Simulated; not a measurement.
TiNi:

```
Ni Ti
1.0
     2.73580    0.00000    0.00000
     0.00000    2.73580    0.00000
     0.00000    0.00000    3.58141
Ni Ti
1 1
Cartesian
  0.0000 0.0000 0.0000
  1.3679 1.3679 1.7907
```

The cell comes from a database or a generator and needn't be the stable form of this composition.

Base run:

| Item | Value |
| --- | --- |
| Program | unnamed code |
| Functional | r2SCAN |
| Potentials or basis | all-electron LAPW, scalar-relativistic |
| Cutoff | 269 eV (chosen from the basis error) |
| Basis error allowed | 0.001 eV/atom |
| k mesh | 10 × 10 × 8 |
| Occupations | fermi-dirac, width 0.05 eV |
| Spin | collinear spin, ferromagnetic start |
| Starting moments | [1.0, 1.0] μB |

Its results: pressure -2.7 GPa; net moment 0.54 μB per cell.

The run is repeated on the same cell with these changes: functional from r2SCAN to LDA. What comes out?

Pressure -11.9 GPa; net moment 0.00 μB per cell.

Caveats: the starting moments weren't kept (some runs).

Wall time of the runs with 2 atoms in the input: LDA band structure, 30 s; r2SCAN band structure, 51 s. They ran on 2 threads of Arm Neoverse V1. The times give a sense of scale, and aren't a controlled comparison. The hosts were shared, so the times are rough. The program was a development build.
